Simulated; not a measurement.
The system is SiO2.

```
CELL_PARAMETERS angstrom
-5.10850 3.97895 2.47825
5.10850 -3.97895 2.47825
5.10850 3.97895 -2.47825
ATOMIC_POSITIONS crystal
Si 0.14340 0.89817 0.04157
Si 0.85660 0.10183 0.95843
Si 0.14340 0.60183 0.74523
Si 0.85660 0.39817 0.25477
O 0.90569 0.90569 0.00000
O 0.90569 0.40569 0.50000
O 0.03390 0.70843 0.82547
O 0.88296 0.20843 0.17453
O 0.12464 0.73590 0.23008
O 0.50582 0.89456 0.76992
O 0.12464 0.39456 0.88874
O 0.50582 0.23590 0.11126
```

```yaml
Program: an electronic-structure code
Task: relaxation of cell and atoms
Functional: PBEsol
Potentials_or_basis: built-in PAW
Cutoff: "420 eV (not typed: the program's choice for these potentials)"
k_mesh: 6 × 6 × 6
Occupations: fermi-dirac, width 0.05 eV
Spin: no spin polarisation
```

At the start: volume 16.79 Å³/atom.

Problem. Where does the relaxation end?

Solution. It ends after 16 steps and the volume is 18.06 Å³/atom (+7.6 %); space group Ima2 (No. 46, to 0.05 Å).

The path:
```tsv
step	energy change (eV)	largest force (eV/Å)	volume (Å³)
1	0.0000	0.2567	201.50
2	-0.0133	0.2152	202.92
3	-0.0381	0.1294	207.70
4	-0.0441	0.0350	210.28
5	-0.0408	0.0661	211.95
6	-0.0425	0.0129	211.52
7	-0.0423	0.0034	211.59
8	-0.0904	0.0045	211.59
9	-0.0911	0.0069	214.24
10	-0.0887	0.0047	215.47
11	-0.1038	0.0050	215.47
12	-0.1025	0.0292	216.48
13	-0.1025	0.0045	216.50
14	-0.1061	0.0043	216.50
15	-0.1056	0.0059	216.77
16	-0.1064	0.0061	216.77
```

Final structure:
```
CELL_PARAMETERS angstrom
-4.94942 4.27701 2.55998
4.94942 -4.27701 2.55998
4.94942 4.27701 -2.55998
ATOMIC_POSITIONS crystal
Si 0.14936 0.90673 0.05681
Si 0.84992 0.09255 0.94319
Si 0.14936 0.59255 0.74264
Si 0.84992 0.40673 0.25736
O 0.93743 0.93743 0.00000
O 0.93743 0.43743 0.50000
O 0.07299 0.72557 0.84742
O 0.87815 0.22557 0.15258
O 0.07850 0.73114 0.22734
O 0.50380 0.85116 0.77266
O 0.07850 0.35116 0.84736
O 0.50380 0.23114 0.15264
```

Caveat: the plane-wave basis is chosen anew once the cell has moved, so the energies of steps on either side of that aren't comparable; the pressure holds a Pulay correction of +0.5 GPa for the finite cutoff; the PAW data sets come from PBE, with cores solved anew for the run's functional, which leaves a small shift of forces and pressure.

Cost: the PBEsol cell relaxation behind this (12 atoms in its input) took 2.8 min on 4 threads of Arm Neoverse V2, with a peak memory of 0.81 GiB. Command: `dft run input.yaml --threads 4 --pin off --max-ram 11264MiB --backend cpu --events-out ev --progress --plain --runs-dir out`. The host was shared, and the program was a development build.
